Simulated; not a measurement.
The system is SiO2.

```
Si O
1.0
     4.91656    0.00000    0.00000
    -2.45828    4.25786    0.00000
     0.00000    0.00000    5.43163
Si O
3 6
Cartesian
  2.3049 0.0000 3.6211
  1.3058 2.2618 0.0000
  -1.1524 1.9961 1.8105
  3.2409 0.6154 2.4561
  2.7632 2.4989 0.6455
  1.3708 1.1435 4.2666
  0.3049 1.7589 1.1650
  0.7826 3.6424 4.7861
  -1.0875 3.1144 2.9756
```

The cell comes from a database or a generator and needn't be the stable form of this composition.

Base run:

| Quantity | Value |
| --- | --- |
| Program | unnamed code |
| Functional | PBE |
| Potentials or basis | built-in PAW earlier set |
| Cutoff | 900 eV |
| Density cutoff | 3600 eV |
| k mesh | 6 × 6 × 5 |
| Occupations | fermi-dirac, width 0.05 eV |
| Spin | no spin polarisation |

Its results: band gap on the k mesh 5.95 eV, indirect (least direct gap 6.26 eV); pressure 5.5 GPa; largest force 0.283 eV/Å.

The run is repeated on the same cell with these changes: potentials or basis from built-in PAW earlier set to PseudoDojo standard (PBE files); cutoff from 900 eV to 1143 eV; density cutoff from 3600 eV to 4572 eV. What comes out?

Band gap on the k mesh 5.99 eV, indirect (least direct gap 6.29 eV); pressure 5.0 GPa; largest force 0.238 eV/Å.

Caveats: odd divisions of the mesh miss points on the zone boundary, where band edges often lie, so the gap on the mesh can be too wide.

A k mesh can miss the band edges.

Not every run made on this cell is shown here.

Of two timed runs behind this (PBE single point; inputs of 9 atoms), the shorter needed 7.5 s of wall time and the longer 11 s, on 4 threads of Arm Neoverse V2. Launch command: `dft run input.yaml --threads 4 --pin off --max-ram 11264MiB --backend cpu --events-out ev --progress --plain --runs-dir out`. The hosts were shared, and the program was a development build.
